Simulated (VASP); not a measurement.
# MoSe2 (R3m) in VASP: notebook

Runs on MoSe2. Level: PBE+U. Tasks: single point.

Everything below comes from runs of VASP 6.6.1. Logs are shortened: lines on timing, memory, paths and dates and some standing lists are left out, and cuts for length are marked.

## 1. Starting point

It takes space group R3m (No. 160, trigonal). The conventional cell has a = 3.292 Å, b = 3.292 Å, c = 19.392 Å, α = 90.00°, β = 90.00°, γ = 120.00°. Mo (site symmetry 3m) is surrounded by 6 Se at 2.49 Å. Se (site symmetry 3m) has 3 Mo at 2.49 Å as nearest neighbours. Se (site symmetry 3m) is surrounded by 3 Mo at 2.49 Å.

Measurements of this composition are mostly on another form, of space group No. 194.

## 2. Single point, PBE+U, collinear spin, typed start

File INCAR:

```
SYSTEM = MoSe2
ALGO = Normal
EDIFF = 1E-6
ENCUT = 520
GGA = PE
ISIF = 2
ISMEAR = 0
ISPIN = 2
LASPH = .TRUE.
LCHARG = .FALSE.
LDAU = .TRUE.
LDAUJ = 0 0
LDAUL = 2 -1
LDAUPRINT = 1
LDAUTYPE = 2
LDAUU = 5 0
LMAXMIX = 4
LORBIT = 11
LREAL = .FALSE.
LWAVE = .FALSE.
MAGMOM = 2 0 0
NBANDS = 24
NELM = 150
PREC = Accurate
SIGMA = 0.05
```

File KPOINTS:

```
k-points
0
G
  7 7 7
  0 0 0
```

File POSCAR:

```
MoSe2
1.0
    1.6460005300      0.9503188500      6.4639983700
   -1.6460005300      0.9503188500      6.4639983700
    0.0000000000     -1.9006377000      6.4639983700
Mo Se
1 2
Direct
    0.6667000000      0.6667000000      0.6667000000
    0.2503666667      0.2503666667      0.2503666667
    0.4167000000      0.4167000000      0.4167000000
```

Potentials or basis: VASP PAW PBE potentials, release 64 (Mo_sv, Se).

The run is started by

```console
$ cat potpaw_PBE.64/Mo_sv/POTCAR potpaw_PBE.64/Se/POTCAR > POTCAR
$ mpirun -np 1 vasp_std > vasp.out
```

OUTCAR:

```text
SYSTEM = MoSe2
   EDIFF = 1E-6
   ENCUT = 520
   GGA = PE
   ISIF = 2
   ISMEAR = 0
   ISPIN = 2
   LASPH = .TRUE.
   LORBIT = 11
   LREAL = .FALSE.
   NELM = 150
   PREC = Accurate

 ion  position               nearest neighbor table
   1  0.667  0.667  0.667-   2 2.49   2 2.49   2 2.49   3 2.49   3 2.49   3 2.49
   2  0.250  0.250  0.250-   1 2.49   1 2.49   1 2.49
   3  0.417  0.417  0.417-   1 2.49   1 2.49   1 2.49

  LATTYP: Found a trigonal (rhomboedric) cell.
 ALAT       =     6.7376330108
 COS(alpha) =     0.8806354861

  Lattice vectors:

 A1 = (   1.6460005300,   0.9503188500,   6.4639983700)
 A2 = (  -1.6460005300,   0.9503188500,   6.4639983700)
 A3 = (   0.0000000000,  -1.9006377000,   6.4639983700)

Analysis of symmetry for initial positions (statically):
=====================================================================
 Subroutine PRICEL returns:
 Original cell was already a primitive cell.

 Routine SETGRP: Setting up the symmetry group for a
 trigonal (rhombohedral) supercell.

 Subroutine GETGRP returns: Found  6 space group operations
 (whereof  6 operations were pure point group operations)
 out of a pool of 12 trial point group operations.

The static configuration has the point symmetry C_3v.

Analysis of symmetry for dynamics (positions and initial velocities):
=====================================================================
 Subroutine PRICEL returns:
 Original cell was already a primitive cell.

 Routine SETGRP: Setting up the symmetry group for a
 trigonal (rhombohedral) supercell.

 Subroutine GETGRP returns: Found  6 space group operations
 (whereof  6 operations were pure point group operations)
 out of a pool of 12 trial point group operations.

The dynamic configuration has the point symmetry C_3v.

Analysis of structural, dynamic, and magnetic symmetry:
=====================================================================
 Subroutine PRICEL returns:
 Original cell was already a primitive cell.

 Routine SETGRP: Setting up the symmetry group for a
 trigonal (rhombohedral) supercell.

 Subroutine GETGRP returns: Found  6 space group operations
 (whereof  6 operations were pure point group operations)
 out of a pool of 12 trial point group operations.

The overall configuration has the point symmetry C_3v.

 Subroutine INISYM returns: Found  6 space group operations
 (whereof  6 operations are pure point group operations),
 and found     1 'primitive' translations

----------------------------------------------------------------------------------------

                                     Primitive cell

  volume of cell :      60.6669

  direct lattice vectors                    reciprocal lattice vectors
     1.646000530  0.950318850  6.463998370     0.303766609  0.175379734  0.051567670
    -1.646000530  0.950318850  6.463998370    -0.303766609  0.175379734  0.051567670
     0.000000000 -1.900637700  6.463998370     0.000000000 -0.350759467  0.051567670

  length of vectors
     6.737633011  6.737633011  6.737633011     0.354529870  0.354529870  0.354529869

  position of ions in fractional coordinates (direct lattice)
     0.666700000  0.666700000  0.666700000
     0.250366667  0.250366667  0.250366667
     0.416700000  0.416700000  0.416700000

  ion indices of the primitive-cell ions
   primitive index   ion index
                 1           1
                 2           2
                 3           3

----------------------------------------------------------------------------------------

 KPOINTS: k-points

Automatic generation of k-mesh.
 Grid dimensions read from file:
 generate k-points for:    7    7    7

 Generating k-lattice:
[... 65 lines left out ...]
   NSW    =      0    number of steps for IOM
   IBRION =     -1    ionic relax: 0-MD 1-quasi-New 2-CG
   NFREE  =      0    steps in history (QN), initial steepest desc. (CG)
   ISIF   =      2    stress and relaxation
   ISYM   =      2    0-nonsym 1-usesym 2-fastsym
   POTIM  = 0.5000    time-step for ionic-motion
   TEBEG  =    0.0;   TEEND  =   0.0 temperature during run
   PSTRESS=    0.0 pullay stress
   NELECT =      26.0000    total number of electrons
   NUPDOWN=      -1.0000    fix difference up-down
   EMIN   =  10.00;   EMAX   =-10.00  energy-range for DOS
   EFERMI =   0.00;   METHOD = LEGACY
   ISMEAR =     0;   SIGMA  =   0.05  broadening in eV -4-tet -1-fermi 0-gaus
   EFERMI_NEDOS =   21; number of points for ismear=-14 and -15
   IALGO  =     38    algorithm
   IMIX   =      4    mixing-type and parameters
     AMIX     =   0.40;   BMIX     =  1.00
     AMIX_MAG =   1.60;   BMIX_MAG =  1.00
  volume/ion in A,a.u.               =      20.22       136.47
  Fermi-wavevector in a.u.,A,eV,Ry     =   1.234285  2.332460 20.727914  1.523459
  Thomas-Fermi vector in A             =   2.368981
   LORBIT       =     11    0 simple, 1 ext, 2 COOP (PROOUT), +10 PAW based schemes
 LDA+U is selected, type is set to LDAUTYPE =  2
   angular momentum for each species LDAUL =     2   -1
   U (eV)           for each species LDAUU =   5.0  0.0
   J (eV)           for each species LDAUJ =   0.0  0.0
   GGA     = PE    functional components
   LHFCALC =     F    Hartree Fock is set to
   AEXX    =    0.0000 exact exchange contribution
   IVDW    =     0    specifies the selected vdW correction
   LEPSILON=     F    determine dielectric tensor
   LRPA    =     F    only Hartree local field effects (RPA)
 spin polarized calculation
 Gauss-broadening in eV      SIGMA  =   0.05
  energy-cutoff  :      520.00
  volume of cell :       60.67
 maximum number of plane-waves:      1657
 NGX is ok and might be reduce to    50
   NGX = 25   NGY = 25   NGZ = 25

 number of electron      26.0000000 magnetization      -0.0003025

atom =   1  type =  1  l = 2

 onsite density matrix

spin component  1

  0.3881  0.0000  0.0000 -0.0001  0.0000
  0.0000  0.3895 -0.0000 -0.0000 -0.0001
  0.0000 -0.0000  0.4210 -0.0000  0.0000
 -0.0001 -0.0000 -0.0000  0.3895  0.0000
  0.0000 -0.0001  0.0000  0.0000  0.3881

spin component  2

  0.3881 -0.0000  0.0000 -0.0001  0.0000
 -0.0000  0.3895 -0.0000 -0.0000 -0.0001
  0.0000 -0.0000  0.4210 -0.0000  0.0000
 -0.0001 -0.0000 -0.0000  0.3895 -0.0000
  0.0000 -0.0001  0.0000 -0.0000  0.3881

 occupancies and eigenvectors

  o =  0.3881  v =  0.9989 -0.0000  0.0000  0.0461 -0.0000  0.0000  0.0000  0.0000  0.0000  0.0000      0.0000  0.0000  0.0000  0.0000  0.0000  0.0000  0.0000  0.0000  0.0000  0.0000
  o =  0.3881  v = -0.0000 -0.0461  0.0000 -0.0000 -0.9989  0.0000  0.0000  0.0000  0.0000  0.0000      0.0000  0.0000  0.0000  0.0000  0.0000  0.0000  0.0000  0.0000  0.0000  0.0000
  o =  0.3881  v =  0.0000  0.0000  0.0000  0.0000  0.0000  0.9989 -0.0000  0.0000  0.0467 -0.0000      0.0000  0.0000  0.0000  0.0000  0.0000  0.0000  0.0000  0.0000  0.0000  0.0000
  o =  0.3881  v =  0.0000  0.0000  0.0000  0.0000  0.0000  0.0000  0.0467 -0.0000  0.0000  0.9989      0.0000  0.0000  0.0000  0.0000  0.0000  0.0000  0.0000  0.0000  0.0000  0.0000
  o =  0.3895  v =  0.0000  0.0000  0.0000  0.0000  0.0000  0.0467 -0.0000 -0.0000 -0.9989  0.0000      0.0000  0.0000  0.0000  0.0000  0.0000  0.0000  0.0000  0.0000  0.0000  0.0000
  o =  0.3895  v =  0.0000  0.0000  0.0000  0.0000  0.0000  0.0000  0.9989  0.0000 -0.0000 -0.0467      0.0000  0.0000  0.0000  0.0000  0.0000  0.0000  0.0000  0.0000  0.0000  0.0000
  o =  0.3895  v = -0.0461  0.0000  0.0000  0.9989 -0.0000  0.0000  0.0000  0.0000  0.0000  0.0000      0.0000  0.0000  0.0000  0.0000  0.0000  0.0000  0.0000  0.0000  0.0000  0.0000
  o =  0.3895  v =  0.0000  0.9989  0.0000 -0.0000 -0.0461  0.0000  0.0000  0.0000  0.0000  0.0000      0.0000  0.0000  0.0000  0.0000  0.0000  0.0000  0.0000  0.0000  0.0000  0.0000
  o =  0.4210  v =  0.0000  0.0000  0.0000  0.0000  0.0000 -0.0000  0.0000 -1.0000  0.0000 -0.0000      0.0000  0.0000  0.0000  0.0000  0.0000  0.0000  0.0000  0.0000  0.0000  0.0000
  o =  0.4210  v = -0.0000  0.0000 -1.0000  0.0000 -0.0000  0.0000  0.0000  0.0000  0.0000  0.0000      0.0000  0.0000  0.0000  0.0000  0.0000  0.0000  0.0000  0.0000  0.0000  0.0000

 number of electron      26.0000000 magnetization       0.0001049

 Free energy of the ion-electron system (eV)
  ---------------------------------------------------
  ext. energy  EPLUGINS =         0.00000000
  ---------------------------------------------------
  free energy    TOTEN  =       -13.86380266 eV

  energy without entropy =      -13.86380266  energy(sigma->0) =      -13.86380266

 E-fermi :   6.9282     XC(G=0): -10.6153

 val. band max:        6.6080697098   @ k =   0.4286   0.4286   0.4286
 cond. band min:       7.6492275227   @ k =  -0.2857   0.2857   0.0000
 fundamental gap:      1.0411578129
 Fermi energy:         6.9281786932

 spin component 1

 k-point     1 :       0.0000    0.0000    0.0000
  band No.  band energies     occupation
      1     -55.1576      1.00000
      2     -29.2898      1.00000
      3     -29.1591      1.00000
      4     -29.1591      1.00000
      5      -8.4998      1.00000
      6      -7.0034      1.00000
[... 1289 lines left out ...]
     23      17.6998      0.00000
     24      18.3363      0.00000

 [... further k-points ...]
[... 5 lines left out ...]
  --------------------------------------------------------------------------------------
  -------------------------------------------------------------------------------------
  Total        3.2689932      3.2689932      5.4002806      0.0000000      0.0000000      0.0000000
  in kB       86.3321966     86.3321968    142.6182508      0.0000000      0.0000000      0.0000000
  external PRESSURE =     105.0942147 kB  Pullay stress =       0.0000000 kB

 VOLUME and BASIS-vectors are now :
 -----------------------------------------------------------------------------
  energy-cutoff  :      520.00
  volume of cell :       60.67
      direct lattice vectors                 reciprocal lattice vectors
     1.646000530  0.950318850  6.463998370     0.303766609  0.175379734  0.051567670
    -1.646000530  0.950318850  6.463998370    -0.303766609  0.175379734  0.051567670
     0.000000000 -1.900637700  6.463998370     0.000000000 -0.350759467  0.051567670

 POSITION                                       TOTAL-FORCE (eV/Angst)
 -----------------------------------------------------------------------------------
      0.00000      0.00000     12.92864         0.000000      0.000000      0.114788
      0.00000      0.00000      4.85511         0.000000      0.000000     -1.487720
      0.00000      0.00000      8.08064         0.000000     -0.000000      1.372932
 -----------------------------------------------------------------------------------
    total drift:                               -0.000000     -0.000000     -0.000096

  FREE ENERGIE OF THE ION-ELECTRON SYSTEM (eV)
  ---------------------------------------------------
  free  energy   TOTEN  =       -13.8638026614 eV

  energy  without entropy=      -13.8638026614  energy(sigma->0) =      -13.86380266

 total charge

# of ion       s       p       d       tot
------------------------------------------
    1        2.294   6.209   3.900  12.403
    2        1.479   2.371   0.072   3.922
    3        1.479   2.368   0.071   3.918
--------------------------------------------------
tot          5.251  10.948   4.043  20.242

 magnetization (x)

# of ion       s       p       d       tot
------------------------------------------
    1        0.000  -0.000  -0.000  -0.000
    2       -0.000  -0.000  -0.000  -0.000
    3       -0.000  -0.000  -0.000  -0.000
--------------------------------------------------
tot         -0.000  -0.000  -0.000  -0.000
```

Wall time 5.1 min (1 thread of Intel Xeon Platinum 8488C (Sapphire Rapids), shared host); peak memory 0.49 GiB.

Results:

```yaml
Free_energy: -13.8638 eV
Pressure: 10.5 GPa
Largest_force: 1.488 eV/Å
Band_gap_on_the_k_mesh: 1.04 eV, indirect (least direct gap 1.75 eV)
Net_moment: 0.00 μB per cell
Valence_electrons_inside_the_program's_atomic_spheres: Mo 12.40; Se 3.92
```

Forces on the atoms (eV/Å):
```
Mo   0.000  0.000  0.115
Se   0.000  0.000 -1.488
Se   0.000  0.000  1.373
```

Stress tensor (GPa, compression positive):
```
 8.63  0.00  0.00
 0.00  8.63  0.00
 0.00  0.00 14.26
```

Levels at points of the mesh, in eV from the valence-band top:
Spin up:
```csv
k point,band 10,band 11,band 12,band 13,band 14,band 15,band 16,band 17
"(0.00, 0.00, 0.00)",-1.78,-1.78,-1.07,-0.92,2.40,2.40,2.87,2.87
```
Spin down:
```tsv
k point	band 10	band 11	band 12	band 13	band 14	band 15	band 16	band 17
(0.00, 0.00, 0.00)	-1.78	-1.78	-1.07	-0.92	2.40	2.40	2.87	2.87
```

Eigenvalues of the final occupation matrices:
| site | spin | trace | eigenvalues |
| --- | --- | --- | --- |
| site 1 d | 1 | 1.98 | 0.39 0.39 0.39 0.39 0.42 |
| site 1 d | 2 | 1.98 | 0.39 0.39 0.39 0.39 0.42 |

Caveat: an odd mesh through Γ misses points on the zone boundary, where band edges often lie; forces of over 1 eV/Å show positions far from the minimum, so gaps and moduli don't describe the material at rest.

## 3. Single point, PBE+U, collinear spin, zero start

File INCAR:

```
SYSTEM = MoSe2
PREC = Accurate
ENCUT = 520
EDIFF = 1E-6
ISMEAR = 0
SIGMA = 0.05
LREAL = .False.
LASPH = .True.
NELM = 150
ALGO = Normal
ISIF = 2
LWAVE = .False.
LCHARG = .False.
ISPIN = 2
MAGMOM = 0 0 0
LORBIT = 11
LMAXMIX = 4
LDAU = .True.
LDAUTYPE = 2
LDAUL = 2 -1
LDAUU = 5 0
LDAUJ = 0 0
LDAUPRINT = 1
GGA = PE
NBANDS = 24
```

File KPOINTS:

```
Automatic mesh
0
Gamma
  7 7 7
  0 0 0
```

POSCAR is that of step 2.

Potentials or basis: VASP PAW PBE potentials, release 64 (Mo_sv, Se).

The run is started by

```console
$ cat potpaw_PBE.64/Mo_sv/POTCAR potpaw_PBE.64/Se/POTCAR > POTCAR
$ mpirun -np 1 vasp_std > vasp.out
```

It took 4.4 min on 1 thread of Intel Xeon Platinum 8488C (Sapphire Rapids), shared host; peak memory 0.49 GiB.

It converged, with:

| Quantity | Value |
| --- | --- |
| Free energy | -13.8638 eV |
| Pressure | 10.5 GPa |
| Largest force | 1.488 eV/Å |
| Band gap on the k mesh | 1.04 eV, indirect (least direct gap 1.75 eV) |
| Net moment | 0.00 μB per cell |
| Valence electrons inside the program's atomic spheres | Mo 12.40; Se 3.92 |

Forces on the atoms (eV/Å):
```
Mo   0.000  0.000  0.115
Se   0.000  0.000 -1.488
Se   0.000  0.000  1.373
```

Stress tensor (GPa, compression positive):
```
 8.63  0.00  0.00
 0.00  8.63  0.00
 0.00  0.00 14.25
```

Levels at points of the mesh, in eV from the valence-band top:
Spin up:
| k point | band 9 | band 10 | band 11 | band 12 | band 13 | band 14 | band 15 | band 16 | band 17 | band 18 |
| --- | --- | --- | --- | --- | --- | --- | --- | --- | --- | --- |
| (0.00, 0.00, 0.00) | -2.86 | -1.78 | -1.78 | -1.07 | -0.92 | 2.40 | 2.40 | 2.87 | 2.87 | 5.03 |
Spin down:
| k point | band 10 | band 11 | band 12 | band 13 | band 14 | band 15 | band 16 | band 17 |
| --- | --- | --- | --- | --- | --- | --- | --- | --- |
| (0.00, 0.00, 0.00) | -1.78 | -1.78 | -1.07 | -0.92 | 2.40 | 2.40 | 2.87 | 2.87 |

Eigenvalues of the final occupation matrices:
```csv
site,spin,trace,eigenvalues
site 1 d,1,1.98,0.39 0.39 0.39 0.39 0.42
site 1 d,2,1.98,0.39 0.39 0.39 0.39 0.42
```

Caveat: an odd mesh through Γ misses points on the zone boundary, where band edges often lie; forces of over 1 eV/Å show positions far from the minimum, so gaps and moduli don't describe the material at rest.
